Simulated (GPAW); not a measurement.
## AlP: dielectric tensor with PBE

**Experimental background.**

A printed reference work, textbook reports, for a bulk crystal of AlP: high-frequency dielectric constant 7.56.

Crystal: AlP.

```
P Al
1.0
     0.00000    2.72550    2.72550
     2.72550    0.00000    2.72550
     2.72550    2.72550    0.00000
P Al
1 1
Direct
  0.75000 0.75000 0.75000
  0.00000 0.00000 0.00000
```

- Program: GPAW 26.7.0
- Task: dielectric tensor
- Functional: PBE
- Potentials or basis: GPAW PAW data sets (gpaw-data 1.2.1)
- Cutoff: 450 eV
- Basis: pw
- k mesh: 7 × 7 × 7
- Occupations: fermi-dirac, width 0.001 eV
- Spin: no spin polarisation
- Response ecut: 80 eV
- Maxiter: 150
- Response k mesh: 21 × 21 × 21
- Response bands: 24
- Kernels: ["RPA", "ALDA_X", "Bootstrap"]
- Coarser k mesh: 15 × 15 × 15

```json
{"Band gap on the k mesh": "1.70 eV, indirect (least direct gap 3.34 eV)", "Electronic dielectric tensor (diagonal)": "7.46"}
```

Electronic dielectric tensor:
```
7.46 0.00 0.00
0.00 7.46 0.00
0.00 0.00 7.46
```

It took 8.2 min on 1 thread of Intel(R) Xeon(R) Processor @ 2.50GHz (Skylake/Cascade Lake), with other jobs on the host, peak memory 0.78 GiB.

The gap isn't set beside the measured one, since this odd mesh misses points on the zone boundary. A measured high-frequency dielectric constant of AlP is 7.56 (a printed reference work, textbook); the calculated 7.46 misses it by -1.4 %.

Caveat: the long-wavelength limit can be off by a per cent or two; an odd mesh through Γ misses points on the zone boundary, where band edges often lie.
